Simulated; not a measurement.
# NbPd2 (Immm): further runs

One crystal, NbPd2, is run at these levels: PBEsol; tasks: single point.

All numbers are computed with an electronic-structure code; they aren't measurements. Logs are shortened: lines on timing, memory, paths and dates and some standing lists are left out, and cuts for length are marked.

**1. The cell of the first run**

The structure is orthorhombic, space group Immm (No. 71). The conventional cell has a = 2.722 Å, b = 3.787 Å, c = 8.441 Å, α = 90.00°, β = 90.00°, γ = 90.00°. Around Pd (site symmetry mm2) lie 7 Pd at 2.72 to 2.81 Å and 5 Nb at 2.72 to 2.81 Å. Nb (site symmetry mmm) has 2 Nb at 2.72 Å and 10 Pd at 2.72 to 2.81 Å as nearest neighbours.

The cell comes from a database or a generator and needn't be the stable form of this composition.

**2. Single point, PBEsol, 14.50 Å³/atom (strain_xy = -0.04)**

input.yaml reads:

```yaml
crystal:
  lattice:
    - [-1.3609096272, 1.8933985488, 4.22046575]
    - [1.3609096272, -1.8933985488, 4.22046575]
    - [1.3609096272, 1.8933985488, -4.22046575]
  atoms:
    - { symbol: Pd, position: [0.33342373, 0.33342373, 0.0] }
    - { symbol: Pd, position: [0.66657627, 0.66657627, 0.0] }
    - { symbol: Nb, position: [0.0, 0.0, 0.0] }
kpoints:
  mp_grid: { grid: [11, 11, 11] }
scf:
  occupations: { method: fermi_dirac, width: 0.05 }
hamiltonian:
  xc: pbesol
  pseudopotentials: { kind: all_electron, lapw: { basis_error: 0.002 } }
output:
  forces: true
  stress: true
  eigenvalues: true
```

Potentials or basis: all-electron LAPW, scalar-relativistic.

Started as:

```bash
> dft run input.yaml --threads 2 --pin off --max-ram 8192MiB --backend cpu --events-out ev --progress --plain --runs-dir out
```

Standard output:

```text
Warning: RAYON_NUM_THREADS=2 ignored (pool sized by the plan → 2); use --threads N
LAPW: plane waves up to 8.162 Å⁻¹, error target 2.0e-3 eV per atom; small_component_spin mean_spin; Nb in spheres of 1.361 Å, 29 of its electrons in bands, Dirac shells []; Pd in spheres of 1.361 Å, 28 of its electrons in bands, Dirac shells [] (how accurate: hamiltonian.pseudopotentials.lapw.basis_error, Limitations)
Engine: dft, x86_64-unknown-linux-gnu
Pseudopotentials: kind: all_electron
Pseudopotential: Pd, LAPW, valence charge 28, lapw/all_electron/scalar/gaussian/Pd, Koelling and Harmon's equation, gaussian nucleus
Pseudopotential: Nb, LAPW, valence charge 29, lapw/all_electron/scalar/gaussian/Nb, Koelling and Harmon's equation, gaussian nucleus
Functional definition: PBEsol
  exchange = pbesol_x
  correlation = pbesol_c
Crystal: 3 atoms, lattice volume = 43.500 Å³
Basis set: ecut = 253.81619381077311 eV, 401 PW (Γ), FFT grids on a1+a3, a2+a3, a3, exchange–correlation at level 2
Bands: 51, of which v1, the nominal top of the filled ones, is band 43 counted from 1 (42 counted from 0)
Symmetry: 8 space group operations
Space group: Immm (ITA 71), of the structure as read, at distance tolerance 3.5e-5 Å
k-points: 216 of 1331
Non-local potential: Pd, projectors of the file, none
Non-local potential: Nb, projectors of the file, none
Initial density: superposition of atomic densities (chi_scale 0.1, normalization cell, long waves kept (reshape's long-wave potential 0.00 eV rms))
Initial wavefunctions: plane waves of lowest kinetic energy (no species holds an atomic orbital)
Functional: x = pbesol(κ = 0.804, μ = 0.12345679012345678), c = pbesol(β = 0.046)
iter 1 solved again at ethr=1.20e-2 eV; its pass at ethr=1.00e-1 eV (dr2=1.02e1 eV) is discarded
SCF iter   1: F=—  HF=-378376.186464 eV  |F-HF|=—  |Δ(HF+E_count)|=         —  Δρ=1.04e-1  dr2=1.02e1  ethr=1.20e-2  ⟨swp⟩=2.0  Hψ=65931  notcnv=0
preconditioner: auto → Kerker (q_TF=auto, 3.051 Å⁻¹)  [metal: Δε(μ)=0.006 eV  Ē_g=8.905 eV  σ=0.050 eV  W_gap=0.03  n_scr=20 (ndim 8)  ℏωp=28.2 eV  f_vac=0.000  D(μ)=2.48/eV (n_scr^D=32)]
SCF iter   2: F=—  HF=-378377.557666 eV  |F-HF|=—  |Δ(HF+E_count)|=    1.37e0  Δρ=8.91e-2  dr2=7.88e0  ethr=1.20e-2  ⟨swp⟩=2.6  Hψ=30421  notcnv=0
iter 3 solved again at ethr=4.95e-4 eV; its pass at ethr=9.27e-3 eV (dr2=4.21e-1 eV) is discarded
SCF iter   3: F=—  HF=-378371.410903 eV  |F-HF|=—  |Δ(HF+E_count)|=    6.15e0  Δρ=2.78e-2  dr2=4.21e-1  ethr=4.95e-4  ⟨swp⟩=2.0  Hψ=53824  notcnv=0
SCF iter   4: F=—  HF=-378371.368040 eV  |F-HF|=—  |Δ(HF+E_count)|=         —  Δρ=2.64e-2  dr2=8.18e-1  ethr=4.95e-4  ⟨swp⟩=2.9  Hψ=32470  notcnv=0
the basis was enlarged: its passes take 364.9 KiB over the memory plan, 2 of 2 planned eigensolver slots
SCF iter   5: F=—  HF=-378371.198240 eV  |F-HF|=—  |Δ(HF+E_count)|=   1.70e-1  Δρ=1.25e-2  dr2=1.70e-1  ethr=4.95e-4  ⟨swp⟩=2.0  Hψ=30150  notcnv=0
SCF iter   6: F=—  HF=-378371.160422 eV  |F-HF|=—  |Δ(HF+E_count)|=   3.78e-2  Δρ=2.10e-3  dr2=2.81e-3  ethr=2.00e-4  ⟨swp⟩=2.0  Hψ=31513  notcnv=0
SCF iter   7: F=—  HF=-378371.160092 eV  |F-HF|=—  |Δ(HF+E_count)|=   3.30e-4  Δρ=1.29e-3  dr2=1.59e-3  ethr=3.31e-6  ⟨swp⟩=2.0  Hψ=32392  notcnv=0
SCF iter   8: F=—  HF=-378371.159437 eV  |F-HF|=—  |Δ(HF+E_count)|=   6.54e-4  Δρ=2.64e-4  dr2=4.17e-5  ethr=1.87e-6  ⟨swp⟩=2.0  Hψ=32392  notcnv=0
SCF iter   9: F=—  HF=-378371.159429 eV  |F-HF|=—  |Δ(HF+E_count)|=   8.53e-6  Δρ=8.77e-5  dr2=5.13e-6  ethr=4.91e-8  ⟨swp⟩=2.0  Hψ=32392  notcnv=0
SCF iter  10: F=—  HF=-378371.159428 eV  |F-HF|=—  |Δ(HF+E_count)|=   9.90e-7  Δρ=5.12e-5  dr2=2.85e-6  ethr=6.03e-9  ⟨swp⟩=2.0  Hψ=32392  notcnv=0
SCF iter  11: F=—  HF=-378371.159427 eV  |F-HF|=—  |Δ(HF+E_count)|=   6.75e-7  Δρ=1.66e-5  dr2=3.06e-7  ethr=3.35e-9  ⟨swp⟩=2.0  Hψ=32392  notcnv=0
SCF iter  12: F=-378371.159427 eV  HF=-378371.159427 eV  |F-HF|=2.19e-8  |Δ(HF+E_count)|=   7.71e-8  Δρ=5.16e-6  dr2=1.05e-8  ethr=3.60e-10  ⟨swp⟩=2.0  Hψ=32392  notcnv=0
SCF 1 converged in 12 iterations: F = -378371.159427 eV  dr2 = 1.05e-8
SCF converged after 12 iterations
Free energy (F): -378371.159427 eV
Harris-Foulkes:  -378371.159427 eV  (|F-HF|=2.19e-8)
Internal energy: -378371.143107 eV  (E = F + TS)
E sigma→0 (E₀):  -378371.151267 eV
Entropy (-TS):   -0.016320 eV (-5.440 meV/atom)
Fermi energy:    23.740227 eV
--- Per-component energies (eV) ---
  E_band       = -9803.527585
  E_kinetic    = 393917.366347
  E_xc         = -10896.204227
  E_electrostatic = -761392.305227  (all electrons and nuclei)
  E_smearing   = -0.016320  (= −TS)
  E_closure    = 0.000000  (closes the sum)
  E_atoms      = -378350.099930  (free atoms, spherical and without spin; not in F)
  Σ components = -378371.159427   (vs F -378371.159427, Δ=0.00e0)
  Basis errors (estimates in eV, not in F): energy 3.7e-4 per atom: plane waves 3.0e-4 (1.5e-4 summed), levels above the bands 1.7e-104, relativity 8.3e-9, radial functions 7.0e-5, core shells 5.2e-7; eigenvalues (radial functions only) 2.6e-6; not estimated: angular momenta, meshes, grids; target (lapw.basis_error) 2.0e-3; muffin-tin radii Nb 1.361 Å, Pd 1.361 Å
--- Forces (eV/Å), atoms counted from 1 ---
  atom   1  Pd     0.00000000     0.00000000     0.11003604
  atom   2  Pd     0.00000000     0.00000000    -0.11003604
  atom   3  Nb     0.00000000     0.00000000     0.00000000
  max |Σ_I F_I| component: 0.00e0 eV/Å
--- Stress (GPa, compression-positive) ---
       17.035997       0.000000       0.000000
        0.000000      15.868797       0.000000
        0.000000       0.000000       6.130232
  P = ⅓ Tr σ = 13.0117 GPa (130.117 kbar)
--- Band table (eV; the first three rows and the last of 216) ---
  k-point 0: bands = ["-319.2934", "-319.2641", "-319.2611", "-301.5308", "-301.5308", "-301.5200", "-301.5200", "-301.4969", "-301.4969", "-301.4737", "-301.4737", "-301.4688", "-301.4688", "-169.1503", "-169.1467", "-169.1360", "-169.1196", "-169.1108", "-61.1675", "-61.1180", "-31.2529", "-27.0510", "-26.9918", "-26.8506", "-26.8116", "-26.7619", "-26.6823", "-7.4356", "-7.3506", "-6.5833", "15.8722", "18.2378", "18.9441", "19.2084", "19.4268", "19.8028", "20.4027", "20.5140", "21.5058", "21.5811", "21.6814", "22.3261", "22.7984", "23.5485", "26.3485", "27.2553", "28.6574", "31.4356", "33.5946", "34.3910", "34.8059"]
  k-point 1: bands = ["-319.2934", "-319.2641", "-319.2611", "-301.5308", "-301.5308", "-301.5200", "-301.5200", "-301.4969", "-301.4969", "-301.4737", "-301.4737", "-301.4688", "-301.4688", "-169.1503", "-169.1467", "-169.1360", "-169.1196", "-169.1108", "-61.1641", "-61.1180", "-31.2390", "-27.0443", "-26.9939", "-26.8505", "-26.8198", "-26.7686", "-26.7039", "-7.4208", "-7.3432", "-6.7024", "16.2092", "18.4083", "19.1161", "19.2155", "19.3225", "19.8326", "20.1947", "20.5047", "21.2437", "21.4793", "21.7054", "22.0234", "23.6010", "23.6314", "25.8584", "27.0245", "29.3849", "31.5781", "33.0765", "33.4115", "36.1983"]
  k-point 2: bands = ["-319.2934", "-319.2641", "-319.2611", "-301.5308", "-301.5308", "-301.5200", "-301.5200", "-301.4969", "-301.4969", "-301.4737", "-301.4737", "-301.4688", "-301.4688", "-169.1503", "-169.1467", "-169.1360", "-169.1196", "-169.1108", "-61.1550", "-61.1180", "-31.2012", "-27.0262", "-26.9970", "-26.8559", "-26.8517", "-26.7766", "-26.7595", "-7.3824", "-7.3215", "-7.0128", "17.0656", "18.8107", "18.9652", "19.1361", "19.4334", "19.8625", "20.1158", "20.4089", "20.6763", "21.4291", "21.7081", "22.7035", "23.9728", "24.0717", "25.1137", "26.3328", "30.6737", "31.9566", "32.0152", "33.0686", "37.4612"]
  k-point 215: bands = ["-319.2934", "-319.2641", "-319.2611", "-301.5308", "-301.5308", "-301.5200", "-301.5200", "-301.4969", "-301.4969", "-301.4737", "-301.4737", "-301.4688", "-301.4688", "-169.1503", "-169.1467", "-169.1360", "-169.1196", "-169.1108", "-61.1579", "-61.1243", "-31.2449", "-27.0556", "-26.9027", "-26.8923", "-26.8419", "-26.7841", "-26.6945", "-7.4380", "-7.3336", "-6.7007", "17.4897", "17.9192", "18.0333", "18.5951", "19.1326", "19.7512", "20.1550", "20.9756", "21.1562", "21.8250", "21.9679", "22.6299", "22.7920", "25.9006", "25.9975", "26.3254", "26.6751", "29.1063", "35.4544", "35.5328", "36.3772"]
```

It took 24 s on 2 threads of AMD EPYC 9R45 (Zen 5), shared host; peak memory 1.2 GiB.

Results:

- Free energy: -378371.1594 eV
- Pressure: 13.0 GPa
- Largest force: 0.110 eV/Å
- Band gap on the k mesh: none (metal or under the smearing width)

**3. Single point, PBEsol, 15.11 Å³/atom (strain_xy = -0.02)**

Changes to input.yaml since step 2:

```diff
@@ -2,5 +2,5 @@
   lattice:
-    - [-1.3609096272, 1.8933985488, 4.22046575]
-    - [1.3609096272, -1.8933985488, 4.22046575]
-    - [1.3609096272, 1.8933985488, -4.22046575]
+    - [-1.3892619111, 1.9328443519, 4.22046575]
+    - [1.3892619111, -1.9328443519, 4.22046575]
+    - [1.3892619111, 1.9328443519, -4.22046575]
   atoms:
```

Potentials or basis: all-electron LAPW, scalar-relativistic.

Started as:

```bash
> dft run input.yaml --threads 2 --pin off --max-ram 8192MiB --backend cpu --events-out ev --progress --plain --runs-dir out
```

Run time: 25 s. Hardware: 2 threads of AMD EPYC 9R45 (Zen 5), shared host; peak memory 1.2 GiB.

The run converged. Its results:

```yaml
Free_energy: -378371.2727 eV
Pressure: 2.2 GPa
Largest_force: 0.094 eV/Å
Band_gap_on_the_k_mesh: none (metal or under the smearing width)
```
